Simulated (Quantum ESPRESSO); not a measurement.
# AlAs (F-43m) in Quantum ESPRESSO: a series of runs

One crystal, AlAs, is run at these levels: BLYP, AM05; tasks: dielectric tensor.

Everything below comes from runs of Quantum ESPRESSO 7.5. Logs are shortened: lines on timing, memory, paths and dates and some standing lists are left out, and cuts for length are marked.

**Experimental background.**

A printed reference work, textbook reports, for a bulk crystal of AlAs: high-frequency dielectric constant 8.16.

How close the calculation comes is told below.

### Step 1. The crystal as given

It takes space group F-43m (No. 216, cubic). Conventional cell: a = 5.661 Å, b = 5.661 Å, c = 5.661 Å, α = 90.00°, β = 90.00°, γ = 90.00°. Around As (site symmetry -43m) lie 4 Al at 2.45 Å. Al (site symmetry -43m) has 4 As at 2.45 Å as nearest neighbours.

### Step 2. Dielectric tensor, BLYP

pw.in reads:

```
&CONTROL
  calculation = 'scf'
  prefix = 'pwscf'
  outdir = './tmp'
  pseudo_dir = './pseudo'
  tprnfor = .true.
  tstress = .true.
  disk_io = 'low'
/
&SYSTEM
  ibrav = 0
  nat = 2
  ntyp = 2
  ecutwfc = 84
  nbnd = 15
  input_dft = 'blyp'
  occupations = 'smearing'
  smearing = 'fd'
  degauss = 0.00367493
/
&ELECTRONS
  conv_thr = 4d-10
  electron_maxstep = 120
  mixing_beta = 0.5
/
ATOMIC_SPECIES
As    74.9216 As.upf
Al    26.9815 Al.upf
CELL_PARAMETERS angstrom
   0.0000000000    2.8304000000    2.8304000000
   2.8304000000    0.0000000000    2.8304000000
   2.8304000000    2.8304000000    0.0000000000
ATOMIC_POSITIONS crystal
As     0.7500000000    0.7500000000    0.7500000000
Al     0.0000000000    0.0000000000    0.0000000000
K_POINTS automatic
6 6 6 1 1 1
```

scf2.in reads:

```
&CONTROL
  calculation = 'scf'
  prefix = 'pwscf'
  outdir = './tmp'
  pseudo_dir = './pseudo'
  tprnfor = .true.
  tstress = .true.
  disk_io = 'low'
/
&SYSTEM
  ibrav = 0
  nat = 2
  ntyp = 2
  ecutwfc = 84
  nbnd = 15
  input_dft = 'blyp'
  occupations = 'fixed'
/
&ELECTRONS
  conv_thr = 1d-13
  electron_maxstep = 120
  mixing_beta = 0.5
  startingpot = 'file'
  startingwfc = 'file'
/
ATOMIC_SPECIES
As    74.9216 As.upf
Al    26.9815 Al.upf
CELL_PARAMETERS angstrom
   0.0000000000    2.8304000000    2.8304000000
   2.8304000000    0.0000000000    2.8304000000
   2.8304000000    2.8304000000    0.0000000000
ATOMIC_POSITIONS crystal
As     0.7500000000    0.7500000000    0.7500000000
Al     0.0000000000    0.0000000000    0.0000000000
K_POINTS automatic
6 6 6 1 1 1
```

ph.in reads:

```
dielectric of AlAs
&INPUTPH
  prefix = 'pwscf'
  outdir = './tmp'
  tr2_ph = 1d-18
  fildyn = 'dyn'
  niter_ph = 90
  alpha_mix(1) = 0.7
  epsil = .true.
  trans = .false.
  zeu = .true.
/
0.0000000000 0.0000000000 0.0000000000
```

Potentials or basis: PseudoDojo 0.4.1 SR PBE standard.

Command:

```
$ OMP_NUM_THREADS=1 pw.x -in pw.in > pw.out
$ OMP_NUM_THREADS=1 pw.x -in scf2.in > scf2.out
$ OMP_NUM_THREADS=1 ph.x -in ph.in > ph.out
```

pw.out:

```text
This program is part of the open-source Quantum ESPRESSO suite
     for quantum simulation of materials; please cite
         "P. Giannozzi et al., J. Phys.:Condens. Matter 21 395502 (2009);
         "P. Giannozzi et al., J. Phys.:Condens. Matter 29 465901 (2017);
         "P. Giannozzi et al., J. Chem. Phys. 152 154105 (2020);
     in publications or presentations arising from this work. More details at

     IMPORTANT: XC functional enforced from input :
     Exchange-correlation= BLYP
                           (   1   3   1   3   0   0   0)
     Any further DFT definition will be discarded
     Please, verify this is what you really want

     Message from routine setup:
     using ibrav=0 with symmetry is DISCOURAGED, use correct ibrav instead

     G-vector sticks info
     --------------------
     sticks:   dense  smooth     PW     G-vecs:    dense   smooth      PW
     Sum        1333    1333    385                31879    31879    5065

     Using Slab Decomposition

     bravais-lattice index     =            0
     lattice parameter (alat)  =       7.5642  a.u.
     unit-cell volume          =     306.0343 (a.u.)^3
     number of atoms/cell      =            2
     number of atomic types    =            2
     number of electrons       =        18.00
     number of Kohn-Sham states=           15
     kinetic-energy cutoff     =      84.0000  Ry
     charge density cutoff     =     336.0000  Ry
     scf convergence threshold =      4.0E-10
     mixing beta               =       0.5000
     number of iterations used =            8  plain     mixing
     Exchange-correlation= BLYP
                           (   1   3   1   3   0   0   0)

     celldm(1)=   7.564177  celldm(2)=   0.000000  celldm(3)=   0.000000
     celldm(4)=   0.000000  celldm(5)=   0.000000  celldm(6)=   0.000000

     crystal axes: (cart. coord. in units of alat)
               a(1) = (   0.000000   0.707107   0.707107 )
               a(2) = (   0.707107   0.000000   0.707107 )
               a(3) = (   0.707107   0.707107   0.000000 )

     reciprocal axes: (cart. coord. in units 2 pi/alat)
               b(1) = ( -0.707107  0.707107  0.707107 )
               b(2) = (  0.707107 -0.707107  0.707107 )
               b(3) = (  0.707107  0.707107 -0.707107 )

     PseudoPot. # 1 for As read from file:
     As.upf
     Pseudo is Norm-conserving + core correction, Zval = 15.0
     Generated using ONCVPSP code by D. R. Hamann
     Using radial grid of 1358 points,  6 beta functions with:
                l(1) =   0
                l(2) =   0
                l(3) =   1
                l(4) =   1
                l(5) =   2
                l(6) =   2

     PseudoPot. # 2 for Al read from file:
     Al.upf
     Pseudo is Norm-conserving + core correction, Zval =  3.0
     Generated using ONCVPSP code by D. R. Hamann
     Using radial grid of 1876 points,  6 beta functions with:
                l(1) =   0
                l(2) =   0
                l(3) =   1
                l(4) =   1
                l(5) =   2
                l(6) =   2

     atomic species   valence    mass     pseudopotential
     As               15.00    74.92160     As( 1.00)
     Al                3.00    26.98150     Al( 1.00)

     24 Sym. Ops. (no inversion) found

   Cartesian axes

     site n.     atom                  positions (alat units)
         1        As     tau(   1) = (   1.0606602   1.0606602   1.0606602  )
         2        Al     tau(   2) = (   0.0000000   0.0000000   0.0000000  )

     number of k points=    28  Fermi-Dirac smearing, width (Ry)=  0.0037
                       cart. coord. in units 2pi/alat
        k(    1) = (   0.0589256   0.0589256   0.0589256), wk =   0.0185185
        k(    2) = (   0.1767767   0.1767767  -0.0589256), wk =   0.0555556
        k(    3) = (   0.2946278   0.2946278  -0.1767767), wk =   0.0555556
        k(    4) = (  -0.2946278  -0.2946278   0.4124790), wk =   0.0555556
        k(    5) = (  -0.1767767  -0.1767767   0.2946278), wk =   0.0555556
        k(    6) = (  -0.0589256  -0.0589256   0.1767767), wk =   0.0555556
[... 20 lines left out ...]
        k(   27) = (   0.2946278   0.2946278   0.2946278), wk =   0.0185185
        k(   28) = (  -0.2946278  -0.2946278   0.8838835), wk =   0.0555556

     Dense  grid:    31879 G-vectors     FFT dimensions: (  45,  45,  45)

     Initial potential from superposition of free atoms

     starting charge      17.9973, renormalised to      18.0000
     Starting wfcs are   13 randomized atomic wfcs +    2 random wfcs

     Self-consistent Calculation

     iteration #  1     ecut=    84.00 Ry     beta= 0.50
     Davidson diagonalization with overlap
     ethr =  1.00E-02,  avg # of iterations =  7.4

     Threshold (ethr) on eigenvalues was too large:
     Diagonalizing with lowered threshold

     Davidson diagonalization with overlap
     ethr =  5.07E-04,  avg # of iterations =  2.0

     total energy              =    -216.46661084 Ry
     estimated scf accuracy    <       0.09164815 Ry

     iteration #  2     ecut=    84.00 Ry     beta= 0.50
     Davidson diagonalization with overlap
     ethr =  5.09E-04,  avg # of iterations =  2.3

     total energy              =    -216.47691834 Ry
     estimated scf accuracy    <       0.00826857 Ry

     iteration #  3     ecut=    84.00 Ry     beta= 0.50
     Davidson diagonalization with overlap
     ethr =  4.59E-05,  avg # of iterations =  4.6

     total energy              =    -216.47733318 Ry
     estimated scf accuracy    <       0.00120230 Ry

     iteration #  4     ecut=    84.00 Ry     beta= 0.50
     Davidson diagonalization with overlap
     ethr =  6.68E-06,  avg # of iterations =  3.2

     total energy              =    -216.47743127 Ry
     estimated scf accuracy    <       0.00003556 Ry

     iteration #  5     ecut=    84.00 Ry     beta= 0.50
     Davidson diagonalization with overlap
     ethr =  1.98E-07,  avg # of iterations =  2.7

     total energy              =    -216.47743917 Ry
     estimated scf accuracy    <       0.00000210 Ry

     iteration #  6     ecut=    84.00 Ry     beta= 0.50
     Davidson diagonalization with overlap
     ethr =  1.17E-08,  avg # of iterations =  2.1

     total energy              =    -216.47743965 Ry
     estimated scf accuracy    <       0.00000008 Ry

     iteration #  7     ecut=    84.00 Ry     beta= 0.50
     Davidson diagonalization with overlap
     ethr =  4.51E-10,  avg # of iterations =  3.3

     total energy              =    -216.47743967 Ry
     estimated scf accuracy    <       0.00000005 Ry

     iteration #  8     ecut=    84.00 Ry     beta= 0.50
     Davidson diagonalization with overlap
     ethr =  2.96E-10,  avg # of iterations =  2.0

     total energy              =    -216.47743969 Ry
     estimated scf accuracy    <       0.00000001 Ry

     iteration #  9     ecut=    84.00 Ry     beta= 0.50
     Davidson diagonalization with overlap
     ethr =  8.03E-11,  avg # of iterations =  1.9

     total energy              =    -216.47743969 Ry
     estimated scf accuracy    <          6.6E-10 Ry

     iteration # 10     ecut=    84.00 Ry     beta= 0.50
     Davidson diagonalization with overlap
     ethr =  3.69E-12,  avg # of iterations =  2.7

     End of self-consistent calculation

          k = 0.0589 0.0589 0.0589 (  3927 PWs)   bands (ev):

   -27.2271 -27.2271 -27.2271 -27.2149 -27.2149  -4.8821   6.1459   6.8247
     6.8247   9.5572  11.4794  11.5061  11.5061  15.7970  15.7970

          k = 0.1768 0.1768-0.0589 (  3967 PWs)   bands (ev):

   -27.2271 -27.2268 -27.2267 -27.2149 -27.2147  -4.5428   4.3463   6.0341
     6.6995  10.2181  11.7514  11.7901  12.8271  14.7327  15.8196

          k = 0.2946 0.2946-0.1768 (  3962 PWs)   bands (ev):

   -27.2269 -27.2263 -27.2263 -27.2148 -27.2147  -3.8709   2.2487   5.6262
     6.2600   9.8092  11.9061  11.9951  14.6117  15.7731  16.7383

          k =-0.2946-0.2946 0.4125 (  3973 PWs)   bands (ev):

   -27.2268 -27.2262 -27.2261 -27.2147 -27.2146  -3.5592   1.5494   5.6593
     5.9755   9.6593  11.6093  12.0806  15.1855  16.9714  18.5975

          k =-0.1768-0.1768 0.2946 (  3969 PWs)   bands (ev):

   -27.2270 -27.2265 -27.2264 -27.2149 -27.2146  -4.1023   2.8555   6.0386
     6.0561   9.9311  11.6555  12.4332  13.6307  15.6943  16.6969

          k =-0.0589-0.0589 0.1768 (  3955 PWs)   bands (ev):

   -27.2272 -27.2269 -27.2268 -27.2149 -27.2147  -4.7079   5.1695   6.4307
     6.5279  10.2863  11.0239  12.1385  12.2688  14.6582  16.1300

          k = 0.2946 0.0589 0.0589 (  3969 PWs)   bands (ev):

   -27.2274 -27.2264 -27.2264 -27.2150 -27.2145  -4.3758   4.1017   5.8812
     5.8947  10.2469  11.1254  12.8771  13.1355  14.5204  16.7848

          k = 0.4125 0.1768-0.0589 (  3979 PWs)   bands (ev):

   -27.2273 -27.2261 -27.2259 -27.2151 -27.2144  -3.8160   2.7436   4.8625
     5.5954  10.2920  11.4783  12.5737  14.0380  16.1780  18.1620

          k =-0.1768-0.4125 0.5303 (  3983 PWs)   bands (ev):

   -27.2269 -27.2262 -27.2257 -27.2149 -27.2145  -3.3385   1.7891   4.2948
     5.4212  10.3671  11.8261  13.6655  14.2200  16.0567  18.1820

          k =-0.0589-0.2946 0.4125 (  3975 PWs)   bands (ev):

   -27.2268 -27.2263 -27.2260 -27.2149 -27.2145  -3.6204   2.3309   4.3138
     5.8013  10.8239  11.6916  13.0235  13.7772  15.6895  17.4834

          k = 0.0589-0.1768 0.2946 (  3968 PWs)   bands (ev):

   -27.2271 -27.2265 -27.2264 -27.2149 -27.2146  -4.2307   3.4920   5.4382
     6.2781  10.6012  11.3693  12.7214  12.8443  14.9269  16.8087

          k = 0.5303 0.0589 0.0589 (  3995 PWs)   bands (ev):

   -27.2278 -27.2255 -27.2255 -27.2153 -27.2141  -3.4479   2.2281   4.8041
     5.0468   9.1398  10.0839  15.2166  15.5372  17.4249  18.8709

          k =-0.0589-0.5303 0.6482 (  3990 PWs)   bands (ev):

   -27.2275 -27.2256 -27.2252 -27.2153 -27.2141  -3.0935   1.7911   4.0992
     4.7474   9.5411  10.8056  14.7886  16.2379  16.9623  18.7887

          k = 0.0589-0.4125 0.5303 (  3989 PWs)   bands (ev):

   -27.2269 -27.2261 -27.2255 -27.2150 -27.2144  -3.1917   1.9201   3.6578
     5.2017  10.1847  12.7866  13.7809  14.6559  15.2485  17.1676

          k = 0.1768-0.2946 0.4125 (  3977 PWs)   bands (ev):

   -27.2268 -27.2262 -27.2260 -27.2148 -27.2146  -3.5904   1.8727   5.0426
     5.8599  10.2692  11.4665  12.6918  14.4534  16.5285  17.6685

          k =-0.6482 0.0589 0.0589 (  3984 PWs)   bands (ev):

   -27.2279 -27.2253 -27.2252 -27.2154 -27.2140  -3.1077   1.6936   4.5669
     4.8607   8.8610   9.7563  16.6066  16.7012  18.1342  19.0905

          k =-0.5303 0.1768-0.0589 (  3992 PWs)   bands (ev):

   -27.2274 -27.2258 -27.2255 -27.2152 -27.2142  -3.3868   2.1484   4.3866
     5.0334   9.8163  11.0671  13.5559  15.3967  17.3563  18.4592

          k =-0.4125 0.0589 0.0589 (  3992 PWs)   bands (ev):

   -27.2276 -27.2259 -27.2259 -27.2152 -27.2143  -3.9266   3.0884   5.2598
     5.4043   9.6326  10.7037  13.8248  14.2981  15.8587  17.7260

          k = 0.1768 0.1768 0.1768 (  3966 PWs)   bands (ev):

   -27.2270 -27.2267 -27.2267 -27.2148 -27.2148  -4.3890   3.5958   6.4369
     6.4369   9.6608  11.9942  11.9942  13.4738  15.4459  15.4459

          k = 0.2946 0.2946 0.0589 (  3981 PWs)   bands (ev):

   -27.2269 -27.2264 -27.2263 -27.2148 -27.2147  -3.9625   2.8387   4.8433
     6.3183  10.5902  12.1072  12.3790  13.3954  14.6558  17.5535

          k =-0.2946-0.2946 0.6482 (  3975 PWs)   bands (ev):

   -27.2267 -27.2262 -27.2259 -27.2148 -27.2146  -3.3906   2.0395   3.8636
     5.7288  10.1373  12.9607  13.4325  14.3942  15.5802  15.9297

          k =-0.1768-0.1768 0.5303 (  3983 PWs)   bands (ev):

   -27.2272 -27.2258 -27.2257 -27.2151 -27.2143  -3.3630   1.9633   4.2731
     5.3396   9.7004  12.2308  13.4459  14.0120  17.4167  18.5591

          k = 0.4125 0.1768 0.1768 (  3978 PWs)   bands (ev):

   -27.2271 -27.2261 -27.2260 -27.2150 -27.2145  -3.7310   2.2952   5.1621
     5.6425  10.0844  11.8889  13.0632  13.1139  16.8668  18.2876

          k =-0.1768-0.4125 0.7660 (  3983 PWs)   bands (ev):

   -27.2269 -27.2262 -27.2255 -27.2150 -27.2144  -3.2890   2.0249   3.9459
     5.0603  10.9914  11.7842  12.6933  15.2711  15.8544  17.6590

          k =-0.0589-0.2946 0.6482 (  3982 PWs)   bands (ev):

   -27.2270 -27.2261 -27.2252 -27.2151 -27.2143  -3.0791   1.9056   3.7780
     4.5243  10.8172  12.2353  12.9985  14.3845  16.8661  18.8716

          k =-0.7660 0.1768 0.1768 (  3983 PWs)   bands (ev):

   -27.2273 -27.2257 -27.2255 -27.2151 -27.2143  -3.1242   1.8441   3.6985
     5.1780   9.4279  12.0746  14.8042  14.9889  16.3367  17.1651

          k = 0.2946 0.2946 0.2946 (  3957 PWs)   bands (ev):

   -27.2268 -27.2263 -27.2263 -27.2147 -27.2147  -3.7185   1.7507   6.1389
     6.1389   9.2531  11.8450  11.8450  14.9783  17.3779  17.4037

          k =-0.2946-0.2946 0.8839 (  3977 PWs)   bands (ev):

   -27.2267 -27.2262 -27.2260 -27.2148 -27.2146  -3.4441   1.6902   4.6905
     5.8211  10.1481  11.8572  12.6709  15.2290  16.5115  16.9129

     the Fermi energy is     7.8533 ev

!    total energy              =    -216.47743969 Ry
     estimated scf accuracy    <          5.1E-12 Ry
     smearing contrib. (-TS)   =      -0.00000000 Ry
     internal energy E=F+TS    =    -216.47743969 Ry

     The total energy is F=E-TS. E is the sum of the following terms:
     one-electron contribution =    -135.29904958 Ry
     hartree contribution      =      75.20882515 Ry
     xc contribution           =     -49.34848922 Ry
     ewald contribution        =    -107.03872604 Ry

     convergence has been achieved in  10 iterations

     Forces acting on atoms (cartesian axes, Ry/au):

     atom    1 type  1   force =     0.00000000    0.00000000    0.00000000
     atom    2 type  2   force =     0.00000000    0.00000000   -0.00000000

     Total force =     0.000000     Total SCF correction =     0.000000

     Computing stress (Cartesian axis) and pressure

          total   stress  (Ry/bohr**3)                   (kbar)     P=       51.24
   0.00034830  -0.00000000  -0.00000000           51.24       -0.00       -0.00
  -0.00000000   0.00034830   0.00000000           -0.00       51.24        0.00
  -0.00000000  -0.00000000   0.00034830           -0.00       -0.00       51.24

=------------------------------------------------------------------------------=
   JOB DONE.
=------------------------------------------------------------------------------=
```

Run time: 13 min. Hardware: 1 thread of Intel Xeon at 2.50GHz (Skylake/Cascade Lake), shared host; peak memory 0.09 GiB.

Results:

- Free energy: -2945.3256 eV
- Pressure: 5.1 GPa
- Electronic dielectric tensor (diagonal): 8.72
- Born charges (mean of the diagonal): As -2.16; Al +2.16 e

Electronic dielectric tensor:
```
8.72 0.00 0.00
0.00 8.72 0.00
0.00 0.00 8.72
```

Born effective charge tensors (e):
atom 1, As
```
-2.16  0.00  0.00
 0.00 -2.16  0.00
 0.00  0.00 -2.16
```
atom 2, Al
```
2.16 0.00 0.00
0.00 2.16 0.00
0.00 0.00 2.16
```

Caveat: the potentials were made for another functional, which shifts forces and pressure; the cell is more than 3 GPa from zero pressure, which shifts response properties.

[end of part 1 of 2]
